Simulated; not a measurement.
# Calculated ⁹³Nb nuclear quadrupole resonance for NbPO5

Cell: a Materials Project structure (computed, not necessarily an observed phase).

```cif
data_NbPO5
_symmetry_space_group_name_H-M 'P4/n:1'
_symmetry_Int_Tables_number 85
_cell_length_a 6.4917
_cell_length_b 6.4917
_cell_length_c 4.2672
_cell_angle_alpha 90.000
_cell_angle_beta 90.000
_cell_angle_gamma 90.000
loop_
_atom_site_label
_atom_site_type_symbol
_atom_site_symmetry_multiplicity
_atom_site_Wyckoff_symbol
_atom_site_fract_x
_atom_site_fract_y
_atom_site_fract_z
Nb Nb 2 c 0.5000 0.0000 0.2225
P P 2 b 0.5000 0.5000 0.5000
O5 O 2 c 0.5000 0.0000 0.8058
O7 O 8 g 0.0208 0.8063 0.7062
```

One atom of each set is listed.

The numbers come from a DFT calculation (r2SCAN, plane waves and PAW, scalar-relativistic, 500 eV cutoff, Γ-centred 3×3×5 k-points, Fermi–Dirac smearing 0.02 eV).

⁹³Nb: I = 9/2, Q = -320.0 mb (year-2017 value). Static lattice, zero field.

**Question.** The simulated lines lie at 0.977, 1.95, 2.93, 3.91 MHz. What are |C_Q|, η and |V_zz| at Nb?

**Answer.** For I = 9/2 and η = 0 the lines are |C_Q|/24 times 1, 2, 3 and 4; η shifts the lowest up most. Here |C_Q| = 23.4 MHz, η = 0.00 and |V_zz| = 3.03 × 10²¹ V/m². The calculation gives V_zz positive; the lines don't show the sign. The site has 5 O at 1.78–2.02 Å.

An axis of threefold or higher order runs through Nb, so V_zz lies along it and η is zero.

At this cell the r2SCAN pressure is -8 GPa, so with r2SCAN the cell would shrink if it were relaxed. The entry's cell may itself be off. The largest force is 1.2 eV/Å, so the atoms aren't at the calculated equilibrium and relaxing them would move these values. Without spin–orbit coupling (the program notes it for Nb) the gradients can shift by some per cent, and by up to a factor of two, as the program warns.

Hardware: 1 thread of Arm Neoverse V1 (aarch64; 8 cores open to the job, memory cap 2.5 GiB, no GPU), a shared host with a load of 0.3 a core. Wall time 24 s, CPU time 24 s, peak memory 0.8 GiB.
